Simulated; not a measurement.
# TiFe: the cost of one run

Program: an electronic-structure code. Level of theory: DFT PBEsol, scalar-relativistic, plane waves, PAW. These are calculated values, not measurements.

2 further runs of the same task are left out: 2 set aside as unsound or not needed.

### Step 1. The structure to begin with

It takes space group Pm-3m (No. 221, cubic). The conventional cell has a = 2.938 Å, b = 2.938 Å, c = 2.938 Å, α = 90.00°, β = 90.00°, γ = 90.00°. Around Ti (site symmetry m-3m) lie 8 Co at 2.54 Å. Around Co (site symmetry m-3m) lie 8 Ti at 2.54 Å.

As a file:

```cif
data_structure
_symmetry_space_group_name_H-M 'P 1'
_symmetry_Int_Tables_number 1
_cell_length_a 2.9385
_cell_length_b 2.9385
_cell_length_c 2.9385
_cell_angle_alpha 90.000
_cell_angle_beta 90.000
_cell_angle_gamma 90.000
_cell_volume 25.37
loop_
_atom_site_label
_atom_site_type_symbol
_atom_site_fract_x
_atom_site_fract_y
_atom_site_fract_z
_atom_site_occupancy
Ti1 Ti 0.00000 0.00000 0.00000 1
Co1 Co 0.50000 0.50000 0.50000 1
```

It goes back to an entry of the Materials Project, which need not be the stable form.

It is the result of an earlier relaxation at this level (volume 12.69 Å³/atom; gap on the mesh: none (metal), site moments up to 0.7 μB).

### Step 2. The substitution Co → Fe

TiFe starts from the relaxed positions of TiCo, with all lengths scaled by 1.014, a guess from tabulated radii. Atoms that may carry a moment start with parallel spins.

### Step 3. A first look at the start (TiFe)

Contents of input.yaml:

```yaml
crystal:
  lattice:
    - [2.9804040093, 0.0, 0.0]
    - [0.0, 2.9804040093, 0.0]
    - [0.0, 0.0, 2.9804040093]
  atoms:
    - { symbol: Ti, position: [0.0, 0.0, 0.0] }
    - { symbol: Fe, position: [0.5, 0.5, 0.5], spin: 4.0 }
basis:
  ecutwfc: 420
kpoints:
  mp_grid: { grid: [6, 6, 6] }
hamiltonian:
  xc: pbesol
scf:
  occupations: { method: gaussian, width: 0.1 }
  lower_state_search: "off"
output:
  forces: true
  stress: true
  eigenvalues: true
  populations: true
magnetization:
  spin_polarized: true
```

Command:

```bash
dft run input.yaml --threads 1 --pin off --max-ram 2560MiB --backend cpu --events-out ev --progress --plain --runs-dir out
```

What time and memory should one allow on 1 thread of Arm Neoverse V2, shared host?

About 2.9 s, with a peak of 0.28 GiB.
